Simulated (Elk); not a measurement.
# NiO (Fm-3m) in Elk: band structure with TB-mBJ

Aim: the band structure of NiO with TB-mBJ.

All numbers are computed with Elk 11.2.3 (patched build); they aren't measurements. Logs are shortened: lines on timing, memory, paths and dates and some standing lists are left out, and cuts for length are marked.

## 1. The structure

The structure is cubic, space group Fm-3m (No. 225). Conventional cell: a = 4.172 Å, b = 4.172 Å, c = 4.172 Å, α = 90.00°, β = 90.00°, γ = 90.00°. Ni (site symmetry m-3m) has 6 O at 2.09 Å as nearest neighbours. Around O (site symmetry m-3m) lie 6 Ni at 2.09 Å.

## 2. Band structure, TB-mBJ, collinear spin, ferromagnetic start

The input, elk.in:

```
tasks
  0
  21

xctype
  100 208 12

rgkmax
  8.0

gmaxvr
  14.0

lmaxapw
  9

lmaxo
  8

nrmtscf
  1.5

nempty
  12

epsengy
  1e-05

maxscl
  80

stype
  3

swidth
  0.001837466

spinpol
  .true.

reducebf
  0.5

mixtype
  1

beta0
  0.15

metagga
  .true.

plot1d
  10 80
  0.0 0.0 0.0
  0.5 0.0 0.5
  0.5 0.25 0.75
  0.375 0.375 0.75
  0.0 0.0 0.0
  0.5 0.5 0.5
  0.625 0.25 0.625
  0.5 0.25 0.75
  0.5 0.5 0.5
  0.375 0.375 0.75

sppath
  './'

avec
  0.00000000000 3.94178282515 3.94178282515
  3.94178282515 0.00000000000 3.94178282515
  3.94178282515 3.94178282515 0.00000000000

atoms
  2
  'Ni.in'
  1
  0.0000000000 0.0000000000 0.0000000000   0.000 0.000 1.000
  'O.in'
  1
  0.5000000000 0.5000000000 0.5000000000   0.000 0.000 0.000

ngridk
  11 11 11
```

The input, Ni.in:

```
 'Ni'                                       : spsymb
 'nickel'                                   : spname
  -28.0000                                  : spzn
   106991.5231                              : spmass
  0.377964E-06    2.1500    41.5377    500    : rminsp, rmt, rmaxsp, nrmt
  10                                        : nstsp
   1   0   1   2.00000  T                   : nsp, lsp, ksp, occsp, spcore
   2   0   1   2.00000  T
   2   1   1   2.00000  T
   2   1   2   4.00000  T
   3   0   1   2.00000  T
   3   1   1   2.00000  F
   3   1   2   4.00000  F
   3   2   2   4.00000  F
   3   2   3   4.00000  F
   4   0   1   2.00000  F
   1                                        : apword
    0.1500   0  F                           : apwe0, apwdm, apwve
   0                                        : nlx
   5                                        : nlorb
   0   2                                    : lorbl, lorbord
    0.1500   0  F                           : lorbe0, lorbdm, lorbve
    0.1500   1  F
   1   2                                    : lorbl, lorbord
    0.1500   0  F                           : lorbe0, lorbdm, lorbve
    0.1500   1  F
   2   2                                    : lorbl, lorbord
    0.1500   0  F                           : lorbe0, lorbdm, lorbve
    0.1500   1  F
   1   2                                    : lorbl, lorbord
    0.1500   0  F                           : lorbe0, lorbdm, lorbve
   -2.5905   0  T
   2   2                                    : lorbl, lorbord
    0.1500   0  F                           : lorbe0, lorbdm, lorbve
   -0.3317   0  T
```

The input, O.in:

```
 'O'                                        : spsymb
 'oxygen'                                   : spname
  -8.00000                                  : spzn
   29165.12205                              : spmass
  0.707107E-06    1.6100    30.4661    300    : rminsp, rmt, rmaxsp, nrmt
   4                                        : nstsp
   1   0   1   2.00000  T                   : nsp, lsp, ksp, occsp, spcore
   2   0   1   2.00000  F
   2   1   1   2.00000  F
   2   1   2   2.00000  F
   1                                        : apword
    0.1500   0  F                           : apwe0, apwdm, apwve
   0                                        : nlx
   3                                        : nlorb
   0   2                                    : lorbl, lorbord
    0.1500   0  F                           : lorbe0, lorbdm, lorbve
    0.1500   1  F
   1   2                                    : lorbl, lorbord
    0.1500   0  F                           : lorbe0, lorbdm, lorbve
    0.1500   1  F
   0   2                                    : lorbl, lorbord
    0.1500   0  F                           : lorbe0, lorbdm, lorbve
   -0.8727   0  T
```

Potentials or basis: APW+lo.

On the command line:

```sh
OMP_NUM_THREADS=2 elk
```

INFO.OUT:

```text
┌─────────────────────────┐
│ Elk code version 11.2.3 │
└─────────────────────────┘

All units are atomic (Hartree, Bohr, etc.)

┌─────────────────────────────────────────────────┐
│ Ground-state run starting from atomic densities │
└─────────────────────────────────────────────────┘

Lattice vectors :
   0.000000000       3.941782825       3.941782825
   3.941782825       0.000000000       3.941782825
   3.941782825       3.941782825       0.000000000

Reciprocal lattice vectors :
 -0.7969979050      0.7969979050      0.7969979050
  0.7969979050     -0.7969979050      0.7969979050
  0.7969979050      0.7969979050     -0.7969979050

Unit cell volume      :    122.4920983
Brillouin zone volume :    2.025030323

Muffin-tin inner radius fraction :   0.1000000000E-01

Nuclei treated as point charges

Species : 1 (Ni)
 parameters loaded from : Ni.in
 name : nickel
 nuclear charge    :   -28.00000000
 electronic charge :    28.00000000
 atomic mass :    106991.5231
 muffin-tin radius :    2.150000000
 number of radial points in muffin-tin :   1497
 inner part over the whole radius :   0.9912150921E-02
 number on inner part of muffin-tin    :    981
 approximate nuclear radius :   0.7325707712E-04
 number of mesh points to nuclear radius :    347
 atomic positions (lattice), magnetic fields (Cartesian) :
  1 :   0.00000000  0.00000000  0.00000000    0.00000000  0.00000000  1.00000000

Species : 2 (O)
 parameters loaded from : O.in
 name : oxygen
 nuclear charge    :   -8.000000000
 electronic charge :    8.000000000
 atomic mass :    29165.12205
 muffin-tin radius :    1.610000000
 number of radial points in muffin-tin :    897
 inner part over the whole radius :   0.9894495284E-02
 number on inner part of muffin-tin    :    581
 approximate nuclear radius :   0.5115538663E-04
 number of mesh points to nuclear radius :    188
 atomic positions (lattice), magnetic fields (Cartesian) :
  1 :   0.50000000  0.50000000  0.50000000    0.00000000  0.00000000  0.00000000

Total number of atoms per unit cell :    2
Total muffin-tin volume :    59.11076643
 ratio of muffin-tin to unit cell volume :   0.4825679960

Spin treatment :
 spin-polarised
 global magnetic field (Cartesian) :    0.000000000       0.000000000       0.000000000
 collinear magnetisation in z-direction

Number of Bravais lattice symmetries :   48
[... 53 lines left out ...]

Mixing type :    1
 Adaptive linear mixing

Kohn-Sham potential initialised from atomic data

┌──────────────────────────────┐
│ Self-consistent loop started │
└──────────────────────────────┘

┌─────────────────┐
│ Loop number : 1 │
└─────────────────┘

Energies :
 Fermi                       :    -0.87698990559203
 sum of occupied eigenvalues :     -1013.3418913132
 electron kinetic            :      1680.7683393528
 core electron kinetic       :      1447.0449185086
 Coulomb                     :     -3253.2156300434
 Coulomb potential           :     -2435.5277837088
 nuclear-nuclear             :     -277.54975130704
 electron-nuclear            :     -3523.8599946809
 Madelung                    :     -2035.4517381890
 xc potential                :     -258.56399563690
 xc effective B-field        :    -0.13762539468540E-01
 external B-field            :      0.0000000000000
 exchange                    :      0.0000000000000
 correlation                 :      0.0000000000000
 electron entropic           :    -0.23590629270364E-02
[... 25 lines left out ...]
Moments :
 interstitial                :  -0.2654831149E-01
 muffin-tins
  species : 1 (Ni)
   atom 1                    :  -0.4059843400E-01
  species : 2 (O)
   atom 1                    :  -0.2880955452
 total in muffin-tins        :  -0.3286939792
 total moment                :  -0.3552422907

Tran-Blaha '09 constant c :    1.719135218

┌─────────────────┐
│ Loop number : 2 │
└─────────────────┘

Energies :
 Fermi                       :    -0.79829204500774E-01
 sum of occupied eigenvalues :     -950.35351199994
 electron kinetic            :      1633.9944286742
 core electron kinetic       :      1456.0205296304
 Coulomb                     :     -3176.5489184740
 Coulomb potential           :     -2459.0868891298
 nuclear-nuclear             :     -277.54975130704
 electron-nuclear            :     -3347.8531569415
 Madelung                    :     -1947.0054739090
 xc potential                :     -125.08689227458
 xc effective B-field        :    -0.18909671483494
 external B-field            :      0.0000000000000
 exchange                    :      0.0000000000000
 correlation                 :      0.0000000000000
 electron entropic           :    -0.18485834098628E-02
[... 25 lines left out ...]
Moments :
 interstitial                :   0.4156291932E-01
 muffin-tins
  species : 1 (Ni)
   atom 1                    :   -2.004908317
  species : 2 (O)
   atom 1                    :  -0.3667845673E-01
 total in muffin-tins        :   -2.041586774
 total moment                :   -2.000023855

Tran-Blaha '09 constant c :    1.554318255

RMS change in Kohn-Sham potential (target) :    130.9777323     (   1000000.000    )
Absolute change in total energy (target)   :    29.89331137     (  0.1000000000E-05)

[... 22 loops left out; their totals and residuals stand in TOTENERGY.OUT and RMSDVS.OUT ...]

┌──────────────────┐
│ Loop number : 25 │
└──────────────────┘

Energies :
 Fermi                       :     0.36666928442848
 sum of occupied eigenvalues :     -912.74094249324
 electron kinetic            :      1625.9039632694
 core electron kinetic       :      1452.8902734494
 Coulomb                     :     -3149.2996885280
 Coulomb potential           :     -2440.8596570587
 nuclear-nuclear             :     -277.54975130704
 electron-nuclear            :     -3311.5735604683
 Madelung                    :     -1928.8698599987
 xc potential                :     -97.526661072261
 xc effective B-field        :    -0.25858763255244
 external B-field            :      0.0000000000000
 exchange                    :      0.0000000000000
 correlation                 :      0.0000000000000
 electron entropic           :    -0.39130247473486E-11
[... 25 lines left out ...]
Moments :
 interstitial                :   0.2082645833E-01
 muffin-tins
  species : 1 (Ni)
   atom 1                    :   -1.817389304
  species : 2 (O)
   atom 1                    :  -0.2034540024
 total in muffin-tins        :   -2.020843307
 total moment                :   -2.000016848

Tran-Blaha '09 constant c :    1.419271625

RMS change in Kohn-Sham potential (target) :   0.1411900943E-02 (   1000000.000    )
Absolute change in total energy (target)   :   0.7650182852E-06 (  0.1000000000E-05)

Convergence targets achieved

┌──────────────────┐
│ Loop number : 26 │
└──────────────────┘

Energies :
 Fermi                       :     0.36666929179113
 sum of occupied eigenvalues :     -912.74094224098
 electron kinetic            :      1625.9039633833
 core electron kinetic       :      1452.8902735624
 Coulomb                     :     -3149.2996884585
 Coulomb potential           :     -2440.8596575582
 nuclear-nuclear             :     -277.54975130704
 electron-nuclear            :     -3311.5735597952
 Madelung                    :     -1928.8698596794
 xc potential                :     -97.526660433054
 xc effective B-field        :    -0.25858763372482
 external B-field            :      0.0000000000000
 exchange                    :      0.0000000000000
 correlation                 :      0.0000000000000
 electron entropic           :    -0.39130180817383E-11
[... 25 lines left out ...]
Moments :
 interstitial                :   0.2082640838E-01
 muffin-tins
  species : 1 (Ni)
   atom 1                    :   -1.817389339
  species : 2 (O)
   atom 1                    :  -0.2034539173
 total in muffin-tins        :   -2.020843257
 total moment                :   -2.000016848

Tran-Blaha '09 constant c :    1.419271623

┌──────────────────────────────┐
│ Self-consistent loop stopped │
└──────────────────────────────┘

Warning : core states of species 1 leak from the muffin-tin :   0.8282818709E-03

Wrote STATE.OUT
```

Wall time 11 min (2 threads of Arm Neoverse V1, shared host); peak memory 0.39 GiB.

Results:

```
Band gap on the k mesh  : 3.18 eV, indirect (least direct gap 4.02 eV)
Band gap along the path : 3.15 eV, indirect (least direct gap 3.96 eV)
Net moment              : -2.00 μB per cell
Site moments            : Ni -1.82; O -0.20 μB
```

Levels at the corners of the path, in eV from the valence-band top:
Spin up:
```tsv
point	band 8	band 9	band 10	band 11	band 12	band 13
Γ	-2.19	-2.19	-2.19	3.15	3.16	3.81
X	-2.95	-1.41	-1.40	3.68	4.12	8.97
W	-1.53	-1.52	-1.40	4.02	4.57	11.47
K	-1.89	-1.51	-1.25	4.21	4.53	10.53
Γ	-2.19	-2.19	-2.19	3.15	3.16	3.81
L	-1.35	-1.34	-1.06	5.46	5.48	7.70
U	-1.90	-1.51	-1.25	4.20	4.54	10.53
W	-1.53	-1.52	-1.40	4.02	4.57	11.47
L	-1.35	-1.34	-1.06	5.46	5.48	7.70
K	-1.89	-1.51	-1.25	4.21	4.53	10.53
```
Spin down:
| point | band 8 | band 9 | band 10 | band 11 | band 12 | band 13 | band 14 | band 15 | band 16 | band 17 |
| --- | --- | --- | --- | --- | --- | --- | --- | --- | --- | --- |
| Γ | -2.81 | -2.80 | -2.64 | -2.64 | -2.64 | 3.56 | 20.42 | 20.42 | 20.42 | 20.65 |
| X | -3.43 | -3.40 | -2.94 | -2.05 | -2.05 | 8.61 | 13.02 | 13.60 | 19.47 | 19.47 |
| W | -3.07 | -2.11 | -2.11 | -2.05 | -1.51 | 10.90 | 12.83 | 12.83 | 15.83 | 24.57 |
| K | -2.97 | -2.16 | -2.14 | -1.88 | -1.46 | 10.22 | 12.29 | 12.84 | 18.54 | 20.68 |
| Γ | -2.81 | -2.80 | -2.64 | -2.64 | -2.64 | 3.56 | 20.42 | 20.42 | 20.42 | 20.65 |
| L | -2.33 | -2.32 | -1.69 | -0.01 | 0.00 | 7.79 | 12.32 | 16.47 | 16.47 | 23.66 |
| U | -2.96 | -2.15 | -2.14 | -1.89 | -1.46 | 10.22 | 12.29 | 12.84 | 18.54 | 20.68 |
| W | -3.07 | -2.11 | -2.11 | -2.05 | -1.51 | 10.90 | 12.83 | 12.83 | 15.83 | 24.57 |
| L | -2.33 | -2.32 | -1.69 | -0.01 | 0.00 | 7.79 | 12.32 | 16.47 | 16.47 | 23.66 |
| K | -2.97 | -2.16 | -2.14 | -1.88 | -1.46 | 10.22 | 12.29 | 12.84 | 18.54 | 20.68 |

Caveat: no other magnetic states were tried; this is a model potential without an energy functional, so only levels have meaning; the moments came out against the seed fields; their overall sign has no meaning; a cell with one magnetic atom can't hold antiferromagnetic order, which such compounds often take; some core charge leaks from the spheres.
